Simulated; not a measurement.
Si$_{2}$N$_{2}$O: ab initio molecular dynamics

Theory: DFT PBEsol, scalar-relativistic, plane waves, PAW. The runs took a 420 eV cutoff, a shifted (0.5, 0.5, 0.5 steps) 2×2×2 mesh and Fermi–Dirac smearing (0.13 eV). The mesh is coarse. No spin polarisation.

20 atoms, starting at 1.04 times the perfect crystal's volume (space group Cmc2_1); Langevin thermostat at 1500 K (friction 0.02 fs⁻¹), fixed cell; 300 steps of 2 fs. The run is short and not equilibrated.

First frame:

```xyz
20
Lattice="0.0000 5.5901 0.0000 4.5195 2.7950 -4.9290 -4.5195 2.7950 -4.9290" Properties=species:S:1:pos:R:3 pbc="T T T"
Si    2.2564    6.9359   -2.9990
Si   -2.3075    4.1467   -2.8895
Si    3.5362    8.0072   -5.5109
Si   -1.0044    5.3490   -5.3958
Si   -1.0023    6.8315   -3.0569
Si   -0.9934    6.9600   -7.9281
Si   -2.3804    8.2198   -5.4037
Si    2.2140    5.1914   -5.4425
N    -1.9749    4.0622   -6.1613
N     2.6867    6.7662   -6.2198
N    -1.4808    5.3532   -3.7244
N     3.0922    2.6153   -3.7968
N     3.0880    3.8745   -6.3814
N    -1.4087    6.9521   -6.2183
N     2.7800    5.4612   -3.8399
N    -2.0457    2.6187   -3.7265
O     0.5960    7.1780   -7.9174
O     0.6171    7.1106   -3.3328
O     0.6207    5.1933   -5.4687
O     0.5862    4.9874   -0.9761
```

```yaml
Mean_temperature_over_the_second_half: 1485 K
Mean_pressure_over_the_second_half_kinetic_part_included: -2.4 GPa
Mean_potential_energy_above_the_perfect_crystal_relaxed_at_volume_ratio_1;_besides_heat_the_difference_comes_from_the_volume_4_%_larger;_its_own_run_had_another_smearing_without_effect_beside_its_gap: 194 meV/atom
Mean-square_drift_of_N_from_first_to_last_step_mean_shift_of_all_atoms_removed: 0.06 Å²
Mean-square_drift_of_O_from_first_to_last_step_mean_shift_of_all_atoms_removed: 0.16 Å²
Mean-square_drift_of_Si_from_first_to_last_step_mean_shift_of_all_atoms_removed: 0.03 Å²
```

Pair distribution functions g(r), second half of the run, up to half the cell's height:

```
r (Å) N-Si O-Si
 1.35   0.0   0.0
 1.45   0.0   0.2
 1.55   0.3   4.2
 1.65   7.0   9.9
 1.75  10.4   3.7
 1.85   5.1   0.2
 1.95   1.3   0.0
 2.05   0.1   0.0
 2.15   0.0   0.0
 2.25   0.0   0.0
 2.35   0.0   0.0
```

Along the run (potential energy from its first value; pressure with the kinetic part):

```
t (fs) T (K)  ΔE_pot (meV/atom) P (GPa)
   0.0   1425                0.0     -2.5
  24.0   1467               51.9     -3.8
  48.0   1421               32.9     -4.5
  72.0   1557               79.7     -2.2
  96.0   1558               98.8     -3.7
 120.0   1133               98.0     -2.7
 144.0   1646               37.4     -1.7
 168.0   1280              134.0     -1.6
 192.0   1243              106.0     -2.0
 216.0   1239              203.3     -0.3
 240.0   1954               99.4      0.5
 264.0   1561              151.5     -2.4
 288.0   1652              123.2     -2.4
 312.0   1468              136.9     -1.5
 336.0   2011              105.9     -1.8
 360.0   1579              164.1     -0.2
 384.0   1595               88.9     -4.2
 408.0   1730               58.5     -3.0
 432.0   1451               67.2     -2.0
 456.0   1154              139.3     -1.1
 480.0   1642               93.5     -2.4
 504.0   1204              124.7     -0.2
 528.0   1404               45.5     -3.1
 552.0   1241               70.4     -3.8
 576.0   1522               73.4     -3.3
 600.0   1957               48.7     -7.1
```

Cost: 1 run of about 38 core-minutes (earlier runs that led there not counted), on Arm Neoverse V1 (shared hosts).